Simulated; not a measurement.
Wanted: the native input for a run.

```yaml
Task: single point
Functional: PBE
Potentials_or_basis: built-in PAW earlier set
Cutoff: "930 eV (not typed: the program's choice for these potentials)"
k_mesh: 6 × 6 × 5
Occupations: fermi-dirac, width 0.05 eV
Spin: no spin polarisation
```

The system is SiO2.

```
CELL_PARAMETERS angstrom
4.91656 0.00000 0.00000
-2.45828 4.25786 0.00000
0.00000 0.00000 5.43163
ATOMIC_POSITIONS crystal
Si 0.46880 0.00000 0.66667
Si 0.53120 0.53120 0.00000
Si 0.00000 0.46880 0.33333
O 0.73144 0.14454 0.45218
O 0.85546 0.58690 0.11885
O 0.41310 0.26856 0.78551
O 0.26856 0.41310 0.21449
O 0.58690 0.85546 0.88115
O 0.14454 0.73144 0.54782
```

The cell comes from a database or a generator and needn't be the stable form of this composition.

The input as run:

input.yaml

```yaml
crystal:
  lattice:
    - [4.9165578074, 0.0, 0.0]
    - [-2.4582789037, 4.2578639604, 0.0]
    - [0.0, 0.0, 5.4316252501]
  atoms:
    - { symbol: Si, position: [0.46879823, 0.0, 0.6666666667] }
    - { symbol: Si, position: [0.53120177, 0.53120177, 0.0] }
    - { symbol: Si, position: [0.0, 0.46879823, 0.3333333333] }
    - { symbol: O, position: [0.73143979, 0.14453836, 0.4521804] }
    - { symbol: O, position: [0.85546164, 0.58690143, 0.1188470667] }
    - { symbol: O, position: [0.41309857, 0.26856021, 0.7855137333] }
    - { symbol: O, position: [0.26856021, 0.41309857, 0.2144862667] }
    - { symbol: O, position: [0.58690143, 0.85546164, 0.8811529333] }
    - { symbol: O, position: [0.14453836, 0.73143979, 0.5478196] }
hamiltonian:
  xc: pbe
  pseudopotentials: { kind: paw, source: dft }
kpoints:
  mp_grid: { grid: [6, 6, 5] }
scf:
  occupations: { method: fermi_dirac, width: 0.05 }
output:
  forces: true
  stress: true
  eigenvalues: true
  write_density: true
  write_potential: true
  elf: true
  volumetric_format: npy
```

Potentials or basis: built-in PAW earlier set.

The run is started by

```sh
$ dft run input.yaml --threads 4 --pin off --max-ram 11264MiB --backend cpu --events-out ev --progress --plain --runs-dir out
```

Results of the run:

- Pressure: 5.5 GPa
- Largest force: 0.283 eV/Å
- Band gap on the k mesh: 5.95 eV, indirect (least direct gap 6.26 eV)

Caveat: odd divisions of the mesh miss points on the zone boundary, where band edges often lie, so the gap on the mesh can be too wide.

Wall time 14 s on 4 threads of Arm Neoverse V1 (shared host), peak memory 0.79 GiB.
